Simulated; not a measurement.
**LDA, PBE, PBEsol and r²SCAN on BaCd**

```xyz
2
Lattice="4.2520 0.0000 0.0000 0.0000 4.2520 0.0000 0.0000 0.0000 4.2520" Properties=species:S:1:pos:R:3 pbc="T T T"
Ba    0.0000    0.0000    0.0000
Cd    2.1260    2.1260    2.1260
```

Atoms are numbered in the order listed.

The cell is the one relaxed in the Materials Project (mp-527), not relaxed further here; entries there can be hypothetical.

Spin–orbit coupling is left out, though it moves levels of the heavy atoms by tenths of an eV or more.

One fixed cell is solved with several functionals by LAPW (all electrons), scalar-relativistically. A positive pressure means that the functional wants a larger cell.

Settings: a Γ-centred 9×9×9 k mesh, Fermi–Dirac smearing of 0.08 eV, basis error target 1 meV/atom, no spin polarisation.

```json
{"setting": "PBEsol", "P (GPa)": "?", "lowest level at Γ above −25 eV, from the valence-band top or, without a gap, the Fermi level (eV)": "-13.41"}
{"setting": "LDA", "P (GPa)": "-2.73", "lowest level at Γ above −25 eV, from the valence-band top or, without a gap, the Fermi level (eV)": "-13.43"}
{"setting": "r²SCAN", "P (GPa)": "-0.27", "lowest level at Γ above −25 eV, from the valence-band top or, without a gap, the Fermi level (eV)": "?"}
{"setting": "PBE", "P (GPa)": "0.08", "lowest level at Γ above −25 eV, from the valence-band top or, without a gap, the Fermi level (eV)": "-13.49"}
```

(1) What belongs in the row "PBEsol", column "P (GPa)"?

(2) Fill in "lowest level at Γ above −25 eV, from the valence-band top or, without a gap, the Fermi level (eV)" for the row "r²SCAN".

## Answers

(1) -1.55.

(2) -14.12.

Timing: 4 timed runs behind this (inputs of 2 atoms) took 9.6 to 15 s of wall time each, on one thread (processor not recorded). Launch command of the longest: `dft run input.yaml --threads 1 --pin off --max-ram 2048MiB --backend cpu --events-out ev --progress --plain --runs-dir out`. The program was a development build.
